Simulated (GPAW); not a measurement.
# SnAs (Fm-3m) in GPAW: convergence with bands over the usual count

Aim: find how far bands over the usual count must go before the results for SnAs settle, at PBE. This setting moves, with any that are tied to it; all else stays.

Everything below comes from runs of GPAW 26.7.0. Logs are shortened: lines on timing, memory, paths and dates and some standing lists are left out, and cuts for length are marked. The log counts tension as positive stress, the text compression.

## (1) Starting point

It takes space group Fm-3m (No. 225, cubic). Conventional cell: a = 5.681 Å, b = 5.681 Å, c = 5.681 Å, α = 90.00°, β = 90.00°, γ = 90.00°. Sn (site symmetry m-3m) has 6 As at 2.84 Å as nearest neighbours. As (site symmetry m-3m) is surrounded by 6 Sn at 2.84 Å.

## (2) With bands over the usual count 0.72

Contents of run.py:

```python
from ase.dft.bandgap import bandgap
from ase.io import read, write
from ase.units import GPa
from gpaw import GPAW, PW

atoms = read('SnAs.xyz')

calc = GPAW(mode=PW(600),
            xc='PBE',
            kpts={'size': (8, 8, 8), 'gamma': True},
            occupations={'name': 'fermi-dirac', 'width': 0.05},
            nbands=13,
            convergence={'density': 1e-05, 'energy': 1e-05},
            maxiter=100,
            txt='gpaw.txt')
atoms.calc = calc
energy = atoms.get_potential_energy()
forces = atoms.get_forces()
stress = atoms.get_stress()
calc.write('gs.gpw')
write('result.traj', atoms)
print(f'Energy: {energy:.6f} eV')
print('Forces (eV/A):')
print(forces.round(4))
print('Stress (GPa):', (stress / GPa).round(3))
print('Fermi level:', round(calc.get_fermi_level(), 4), 'eV')
print(f'Gap: {bandgap(calc)[0]:.4f} eV, direct: {bandgap(calc, direct=True)[0]:.4f} eV')
```

Contents of SnAs.xyz:

```xyz
2
Lattice="0.0000000000 2.8405000000 2.8405000000 2.8405000000 0.0000000000 2.8405000000 2.8405000000 2.8405000000 0.0000000000" Properties=species:S:1:pos:R:3 pbc="T T T"
Sn     0.0000000000      0.0000000000      0.0000000000
As     2.8405000000      2.8405000000      2.8405000000
```

Potentials or basis: GPAW PAW data sets (gpaw-data 1.2.1), pw.

Command:

```console
$ OMP_NUM_THREADS=1 python run.py
```

It took 13 s on 1 thread of Arm Neoverse V1, shared host; peak memory 0.15 GiB.

Results:

- Free energy: -8.7782 eV
- Pressure: 4.7 GPa
- Band gap on the k mesh: none (metal or under the smearing width)

## (3) With bands over the usual count 0.8

run.py, as its differences from that of step 2:

```diff
@@ -11,3 +11,3 @@
             occupations={'name': 'fermi-dirac', 'width': 0.05},
-            nbands=13,
+            nbands=15,
             convergence={'density': 1e-05, 'energy': 1e-05},
```

SnAs.xyz is that of step 2.

Potentials or basis: GPAW PAW data sets (gpaw-data 1.2.1), pw.

Command:

```console
$ OMP_NUM_THREADS=1 python run.py
```

It took 14 s on 1 thread of Arm Neoverse V1, shared host; peak memory 0.16 GiB.

Results (log left out):

```
Free energy            : -8.7782 eV
Pressure               : 4.7 GPa
Band gap on the k mesh : none (metal or under the smearing width)
```

## (4) With bands over the usual count 0.9

run.py, as its differences from that of step 3:

```diff
@@ -11,3 +11,3 @@
             occupations={'name': 'fermi-dirac', 'width': 0.05},
-            nbands=15,
+            nbands=17,
             convergence={'density': 1e-05, 'energy': 1e-05},
```

SnAs.xyz is that of step 3.

Command:

```console
$ OMP_NUM_THREADS=1 python run.py
```

Run time: 16 s. Hardware: 1 thread of Arm Neoverse V1, shared host; peak memory 0.16 GiB.

The run converged. Its results:

```
Free energy            : -8.7782 eV
Pressure               : 4.7 GPa
Band gap on the k mesh : none (metal or under the smearing width)
```

## (5) With bands over the usual count 1

run.py, as its differences from that of step 4:

```diff
@@ -11,3 +11,3 @@
             occupations={'name': 'fermi-dirac', 'width': 0.05},
-            nbands=17,
+            nbands=18,
             convergence={'density': 1e-05, 'energy': 1e-05},
```

SnAs.xyz is that of step 4.

Command:

```console
$ OMP_NUM_THREADS=1 python run.py
```

It took 16 s on 1 thread of Arm Neoverse V1, shared host; peak memory 0.16 GiB.

It converged, with:

- Free energy: -8.7782 eV
- Pressure: 4.7 GPa
- Band gap on the k mesh: none (metal or under the smearing width)

## (6) With bands over the usual count 1.3

run.py, as its differences from that of step 5:

```diff
@@ -11,3 +11,3 @@
             occupations={'name': 'fermi-dirac', 'width': 0.05},
-            nbands=18,
+            nbands=24,
             convergence={'density': 1e-05, 'energy': 1e-05},
```

SnAs.xyz is that of step 5.

Potentials or basis: GPAW PAW data sets (gpaw-data 1.2.1), pw.

Command:

```console
$ OMP_NUM_THREADS=1 python run.py
```

It took 21 s on 1 thread of Arm Neoverse V1, shared host; peak memory 0.16 GiB.

It converged, with:

- Free energy: -8.7782 eV
- Pressure: 4.7 GPa
- Band gap on the k mesh: none (metal or under the smearing width)

## (7) With bands over the usual count 1.7

run.py, as its differences from that of step 6:

```diff
@@ -11,3 +11,3 @@
             occupations={'name': 'fermi-dirac', 'width': 0.05},
-            nbands=24,
+            nbands=31,
             convergence={'density': 1e-05, 'energy': 1e-05},
```

SnAs.xyz is that of step 6.

Command:

```console
$ OMP_NUM_THREADS=1 python run.py
```

Run time: 27 s. Hardware: 1 thread of Arm Neoverse V1, shared host; peak memory 0.17 GiB.

The run converged. Its results:

```
Free energy            : -8.7782 eV
Pressure               : 4.7 GPa
Band gap on the k mesh : none (metal or under the smearing width)
```

## (8) With bands over the usual count 2.5

run.py, as its differences from that of step 7:

```diff
@@ -11,3 +11,3 @@
             occupations={'name': 'fermi-dirac', 'width': 0.05},
-            nbands=31,
+            nbands=45,
             convergence={'density': 1e-05, 'energy': 1e-05},
```

SnAs.xyz is that of step 7.

Potentials or basis: GPAW PAW data sets (gpaw-data 1.2.1), pw.

Command:

```console
$ OMP_NUM_THREADS=1 python run.py
```

gpaw.txt:

```text
__  _  _
 | _ |_)|_||  |
 |__||  | ||/\| - 26.7.0

Input parameters:
  mode=PW(ecut=600.0),
  convergence={'density': 1e-05, 'energy': 1e-05},
  kpts=MonkhorstPack(size=(8, 8, 8), gamma=True),
  maxiter=100,
  nbands=45,
  occupations=Occupations(name='fermi-dirac', width=0.05),
  xc=XC(name='PBE')

Diagonalizing LCAO Hamiltonian
Converting LCAO to pw mode

                As

       Sn

Atoms  # Å, Bohr magnetons
|   | symbol |        x |        y |        z |    initial magnetic moments |
|---|--------|----------|----------|----------|-----------------------------|
| 0 |     Sn | 0.000000 | 0.000000 | 0.000000 | ( 0.0000,  0.0000,  0.0000) |
| 1 |     As | 2.840500 | 2.840500 | 2.840500 | ( 0.0000,  0.0000,  0.0000) |

Unit cell  # Å
| periodic |        x |        y |        z |  lengths |    angles |
|----------|----------|----------|----------|----------|-----------|
|      yes | 0.000000 | 2.840500 | 2.840500 | 4.017074 | 60.000000 |
|      yes | 2.840500 | 0.000000 | 2.840500 | 4.017074 | 60.000000 |
|      yes | 2.840500 | 2.840500 | 0.000000 | 4.017074 | 60.000000 |

Number of symmetries: 48
Symmetry operations  # r_c * U_cc + t_c -> r_c
|    | kind |            matrix            |
|----|------|------------------------------|
|  0 |  σ   |  1, 0, 0,  1, 0,-1,  1,-1, 0 |
|  1 |  C2  |  1, 0, 0,  1,-1, 0,  1, 0,-1 |
|  2 |  E   |  1, 0, 0,  0, 1, 0,  0, 0, 1 |
|  3 |  σ   |  1, 0, 0,  0, 0, 1,  0, 1, 0 |
|  4 |  C4  |  1, 0,-1,  1, 0, 0,  1,-1, 0 |
|  5 |  S6  |  1, 0,-1,  1,-1, 0,  1, 0, 0 |
|  6 |  σ   |  1, 0,-1,  0, 1,-1,  0, 0,-1 |
|  7 |  C3  |  1, 0,-1,  0, 0,-1,  0, 1,-1 |
|  8 |  S6  |  1,-1, 0,  1, 0, 0,  1, 0,-1 |
|  9 |  C4  |  1,-1, 0,  1, 0,-1,  1, 0, 0 |
| 10 |  C3  |  1,-1, 0,  0,-1, 1,  0,-1, 0 |
| 11 |  σ   |  1,-1, 0,  0,-1, 0,  0,-1, 1 |
| 12 |  σ   |  0, 1, 0,  1, 0, 0,  0, 0, 1 |
| 13 |  C4  |  0, 1, 0,  0, 1,-1, -1, 1, 0 |
| 14 |  C3  |  0, 1, 0,  0, 0, 1,  1, 0, 0 |
| 15 |  S6  |  0, 1, 0, -1, 1, 0,  0, 1,-1 |
| 16 |  C2  |  0, 1,-1,  1, 0,-1,  0, 0,-1 |
| 17 |  σ   |  0, 1,-1,  0, 1, 0, -1, 1, 0 |
| 18 |  S4  |  0, 1,-1,  0, 0,-1,  1, 0,-1 |
| 19 |  C4  |  0, 1,-1, -1, 1, 0,  0, 1, 0 |
| 20 |  C3  |  0, 0, 1,  1, 0, 0,  0, 1, 0 |
| 21 |  σ   |  0, 0, 1,  0, 1, 0,  1, 0, 0 |
| 22 |  S6  |  0, 0, 1,  0,-1, 1, -1, 0, 1 |
| 23 |  C4  |  0, 0, 1, -1, 0, 1,  0,-1, 1 |
| 24 |  S4  |  0, 0,-1,  1, 0,-1,  0, 1,-1 |
| 25 |  C3  |  0, 0,-1,  0, 1,-1,  1, 0,-1 |
| 26 |  C2  |  0, 0,-1,  0,-1, 0, -1, 0, 0 |
| 27 |  S6  |  0, 0,-1, -1, 0, 0,  0,-1, 0 |
| 28 |  S4  |  0,-1, 1,  1,-1, 0,  0,-1, 0 |
| 29 |  C4  |  0,-1, 1,  0, 0, 1, -1, 0, 1 |
| 30 |  C2  |  0,-1, 1,  0,-1, 0,  1,-1, 0 |
| 31 |  σ   |  0,-1, 1, -1, 0, 1,  0, 0, 1 |
| 32 |  C3  |  0,-1, 0,  1,-1, 0,  0,-1, 1 |
| 33 |  S6  |  0,-1, 0,  0, 0,-1, -1, 0, 0 |
| 34 |  S4  |  0,-1, 0,  0,-1, 1,  1,-1, 0 |
| 35 |  C2  |  0,-1, 0, -1, 0, 0,  0, 0,-1 |
| 36 |  C2  | -1, 1, 0,  0, 1, 0,  0, 1,-1 |
| 37 |  S6  | -1, 1, 0,  0, 1,-1,  0, 1, 0 |
| 38 |  S4  | -1, 1, 0, -1, 0, 1, -1, 0, 0 |
| 39 |  C3  | -1, 1, 0, -1, 0, 0, -1, 0, 1 |
| 40 |  S6  | -1, 0, 1,  0, 0, 1,  0,-1, 1 |
| 41 |  C2  | -1, 0, 1,  0,-1, 1,  0, 0, 1 |
| 42 |  C3  | -1, 0, 1, -1, 1, 0, -1, 0, 0 |
| 43 |  S4  | -1, 0, 1, -1, 0, 0, -1, 1, 0 |
| 44 |  C2  | -1, 0, 0,  0, 0,-1,  0,-1, 0 |
| 45 |  i   | -1, 0, 0,  0,-1, 0,  0, 0,-1 |
| 46 |  σ   | -1, 0, 0, -1, 1, 0, -1, 0, 1 |
| 47 |  C2  | -1, 0, 0, -1, 0, 1, -1, 1, 0 |

BZ-sampling:
  Number of BZ points: 512
  Number of IBZ points: 29

  Monkhorst-Pack size: [8, 8, 8]
  Monkhorst-Pack shift: [0.0625, 0.0625, 0.0625]

K-points  # in reciprocal-cell coordinates
|     |                                coordinates |     weight |
|-----|--------------------------------------------|------------|
|   0 | (  0.00000000,   0.00000000,   0.00000000) | 0.00195312 |
|   1 | (  0.12500000,   0.12500000,   0.00000000) | 0.01171875 |
|   2 | (  0.12500000,   0.12500000,   0.12500000) | 0.01562500 |
|   3 | (  0.25000000,   0.12500000,   0.12500000) | 0.02343750 |
|   4 | (  0.25000000,   0.25000000,   0.00000000) | 0.01171875 |
|   5 | (  0.25000000,   0.25000000,   0.12500000) | 0.04687500 |
|   6 | (  0.25000000,   0.25000000,   0.25000000) | 0.01562500 |
|   7 | (  0.37500000,   0.25000000,  -0.37500000) | 0.04687500 |
|   8 | (  0.37500000,   0.25000000,   0.12500000) | 0.04687500 |
|   9 | (  0.37500000,   0.25000000,   0.25000000) | 0.04687500 |
| ... |                                            |            |
|  28 | (  0.50000000,   0.50000000,   0.50000000) | 0.00781250 |

Plane wave coefficients: 1543
Cutoff: 600.0 eV

Spin-components: 1 (collinear spins)
Bands:           45
Projectors:      11
Spin-degeneracy: 2
Datatype:        complex128

Parallelization:
  kpt:    1
  domain: 1
  band:   1

Density:
  Valence electrons: 19.0
  Components: 1
  Grid points: [24 24 24]
  Charge: 0.0  # |e|

Potential:
  Grid points: [24 24 24]

species:
  Sn:
    name:    Tin
    Z:       50.0
    valence: 14
    core:    36
    charge:  0.0  # [|e|]
    compensation charges:
      type: gauss
      rc: 0.38  # [Å]
      lmax: 2
    cutoffs:
      filter: 2.23  # [Å]
      core: 2.35  # [Å]
    projectors
    | kind |    occ | energy [eV] | rcut [Å] |
    |------|--------|-------------|----------|
    |   5s |  2.000 |     -10.538 |    1.201 |
    |   5p |  2.000 |      -3.696 |    1.270 |
    |   4d | 10.000 |     -25.845 |    1.185 |
    |    s |        |      16.674 |    1.201 |
    |    p |        |      23.515 |    1.270 |
    |    d |        |       1.367 |    1.185 |

    Using partial waves for Sn as LCAO basis

  As:
    name:    Arsenic
    Z:       33.0
    valence: 5
    core:    28
    charge:  0.0  # [|e|]
    compensation charges:
      type: gauss
      rc: 0.33  # [Å]
      lmax: 2
    cutoffs:
      filter: 1.87  # [Å]
      core: 2.96  # [Å]
    projectors
    | kind |    occ | energy [eV] | rcut [Å] |
    |------|--------|-------------|----------|
    |   4s |  2.000 |     -14.487 |    1.058 |
    |   4p |  3.000 |      -5.196 |    1.058 |
    |    s |        |      12.725 |    1.058 |
    |    p |        |      22.016 |    1.058 |
    |    d |        |       0.000 |    1.058 |

    Using partial waves for As as LCAO basis

Reference energy: -229513.666907  # eV

eigensolver:
  PPCG
  Converge bands: occupied
  niter=2

density mixing:
  MSR1-Mixer
  Pratt-step length: 0.05
  Maximum mixing coefficient: 0.75
  Old densities: 10
  SVD Regularization: 0.005
  Good broyden scale: 1.0
  Trust region scale: 1.0
  Backstep threshold: 4.0
  History deletion threshold: 6.0
  Fourier metric: weight=20.0, sigma=0.015

occupation numbers:
  Fermi-Dirac:
    width: 0.0500  # eV

poisson solver:
  ecut: 4800.0  # eV

xc functional:
  name: PBE with 2 nearest neighbor stencil

convergence criteria:
- Maximum integral of absolute [dens]ity change: 1e-05 electrons / valence electron
- Maximum [total energy] change in last 3 cyles: 1e-05 eV / valence electron
- Maximum integral of absolute [eigenst]ate change: 4e-08 eV^2 / valence electron
maximum number of iterations: 100

SCF iterations
|iter     | |      energy | eigst |  dens |
|---------|-|-------------|-------|-------|
|iter:   1| |   -8.804206 | +0.29 |       |
|iter:   2| |   -8.831553 | -2.31 | -1.37 |
|iter:   3| |   -8.772723 | -3.10 | -1.40 |
|iter:   4| |   -8.773260 | -4.01 | -2.09 |
|iter:   5| |   -8.773425 | -5.02 | -2.73 |
|iter:   6| |   -8.773456 | -5.73 | -3.40 |
|iter:   7| |   -8.773457c| -7.43c| -4.15 |
|iter:   8| |   -8.773457c| -7.68c| -4.64 |
|iter:   9| |   -8.773457c| -8.63c| -5.79c|

Converged in 9 steps
Energy contributions relative to reference atoms: (reference = -229513.666907)

Energy contributions:
  Kinetic:          18.564706
  Coulomb:         -16.785352
  Zero:             -0.033474
  External:          0.000000
  Xc:              -10.514589
  Entropy:          -0.009497
  Spinorbit:         0.000000
  ----------------------------
  Free energy:      -8.778206
  Extrapolated:     -8.773457

dipole moment: (-19.158684, -19.158684, -19.158684)  # |e|*Ang

Fermi level: 7.477
Eigenvalues  # (at kpt = [0.000, 0.000, 0.000])
| band index |      eig [eV] | occ [0-2] |
|------------|---------------|-----------|
|          0 |       -14.036 |     2.000 |
|        ... |               |           |
|          2 |       -14.024 |     2.000 |
|          3 |       -14.024 |     2.000 |
|          4 |       -14.024 |     2.000 |
|          5 |        -5.796 |     2.000 |
|          6 |         5.085 |     2.000 |
|          7 |         6.419 |     2.000 |
[... 8 lines left out ...]
|         16 |        15.656 |     0.000 |
|         17 |        16.491 |     0.000 |
|        ... |               |           |
|         44 |        47.268 |     0.000 |

No gap
No difference between direct/indirect transitions

Forces  # eV/Ang
|       x |        y |        z |
|---------|----------|----------|
| 0.00000 | -0.00000 | -0.00000 |  # Sn   0
| 0.00000 |  0.00000 |  0.00000 |  # As   1

Stress tensor  # eV/Ang^3
|         x |         y |         z |
|-----------|-----------|-----------|
| -0.029035 |  0.000000 |  0.000000 |
|  0.000000 | -0.029035 | -0.000000 |
|  0.000000 | -0.000000 | -0.029035 |

# Writing to gs.gpw (mode='')
```

It took 39 s on 1 thread of Arm Neoverse V1, shared host; peak memory 0.18 GiB.

Results:

```
Free energy            : -8.7782 eV
Pressure               : 4.7 GPa
Band gap on the k mesh : none (metal or under the smearing width)
```

## (9) Summary

| bands over the usual count | energy less the tightest run, at zero smearing (meV/atom) | SCF cycles | CPU time (s) | peak memory (GiB) |
| --- | --- | --- | --- | --- |
| 0.72 | 0.00 | 9 | 13 | 0.15 |
| 0.8 | 0.00 | 9 | 14 | 0.16 |
| 0.9 | 0.00 | 9 | 16 | 0.16 |
| 1 | 0.00 | 9 | 16 | 0.16 |
| 1.3 | 0.00 | 9 | 21 | 0.16 |
| 1.7 | 0.00 | 9 | 27 | 0.17 |
| 2.5 | 0.00 | 9 | 39 | 0.18 |

Against the tightest run, the energy stays within 1 meV/atom from 0.72 on. The tightest run that finished is the yardstick and may itself not be fully converged.
